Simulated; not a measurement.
MgPd, DFT, PBEsol, all-electron LAPW, scalar-relativistic, run on 1 thread of Intel(R) Xeon(R) 6975P-C (Granite Rapids) on a shared host.

The cell is the one relaxed in the Materials Project (mp-506), not relaxed further here; entries there can be hypothetical. The listed cell was then made from it by scaling, straining or moving an atom.

Command: `dft run input.yaml --threads 1 --pin off --max-ram 2048MiB --backend cpu --events-out ev --progress --plain --runs-dir out`

```yaml
crystal:
  lattice:
    - [3.2172699147, 0.0, 0.0]
    - [0.0, 3.2172699147, 0.0]
    - [0.0, 0.0, 3.2172699147]
  atoms:
    - { symbol: Mg, position: [0.0, 0.0, 0.0] }
    - { symbol: Pd, position: [0.5, 0.5, 0.5] }
kpoints:
  mp_grid: { grid: [13, 13, 13] }
scf:
  occupations: { method: fermi_dirac, width: 0.08 }
hamiltonian:
  xc: pbesol
  pseudopotentials: { kind: all_electron, lapw: { basis_error: 0.00025 } }
output:
  forces: true
  stress: true
  eigenvalues: true
```

Q: How large is the problem that the program sets up?

A: 84 irreducible k-points, 257 plane waves at Γ, 18 bands.

Q: Estimate the wall time.

A: 10 s of wall time for 9 SCF iterations. Times on shared machines scatter by tens of per cent.

Q: And the same cell and mesh by crystal-made all-electron datasets, asked for forces, stress, eigenvalues, efg, on the same hardware?

A: 4.8 s.
